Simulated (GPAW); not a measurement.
A run of GPAW 26.7.0 is set up as follows.

Contents of run.py:

```python
from ase import Atoms
from ase.filters import FrechetCellFilter
from ase.io import write
from ase.optimize import BFGS
from ase.units import GPa
from gpaw import GPAW, PW, setup_paths

setup_paths.insert(0, '.')

atoms = Atoms(['S', 'Mg'],
              cell=[[0.0, 2.60165, 2.60165],
                    [2.60165, 0.0, 2.60165],
                    [2.60165, 2.60165, 0.0]],
              scaled_positions=[[0.5, 0.5, 0.5],
                                [0.0, 0.0, 0.0]],
              pbc=True)

calc = GPAW(mode=PW(800),
            xc='PBEsol',
            kpts={'size': (9, 9, 9), 'gamma': True},
            occupations={'name': 'fermi-dirac', 'width': 0.05},
            nbands=16,
            convergence={'density': 1e-05, 'forces': 0.0001},
            maxiter=150,
            txt='gpaw.txt')
atoms.calc = calc
opt = BFGS(FrechetCellFilter(atoms, scalar_pressure=10 * GPa), trajectory='relax.traj', logfile='-')
done = opt.run(fmax=0.02, steps=60)
calc.write('gs.gpw')
write('result.traj', atoms)
print('Converged:', done)
print('Cell:', atoms.cell.cellpar().round(4))
print('Volume:', round(atoms.get_volume(), 4))
print(atoms.get_scaled_positions().round(5))
```

Potentials or basis: PAW data sets generated in the run's folder for this functional, pw.

The run is started by

```console
$ gpaw-setup -f PBEsol Mg S
$ OMP_NUM_THREADS=1 python run.py
```

Estimate the band gap on the k mesh.

3.07 eV, indirect (least direct gap 4.55 eV).

Estimate the relaxed volume.

15.71 Å³/atom.

Final structure:
```xyz
2
Lattice="0.0000 2.5046 2.5046 2.5046 0.0000 2.5046 2.5046 2.5046 0.0000" Properties=species:S:1:pos:R:3 pbc="T T T"
S     2.5046    2.5046    2.5046
Mg    0.0000    0.0000    0.0000
```

Caveat: the real-space grid changes only in steps as the cell moves; an odd mesh through Γ misses points on the zone boundary, where band edges often lie.

The PBEsol cell relaxation behind this (2 atoms in its input) took 34 s of wall time on one thread of Intel Xeon 6975P-C (Granite Rapids). The host was shared with other jobs, which can slow a run.
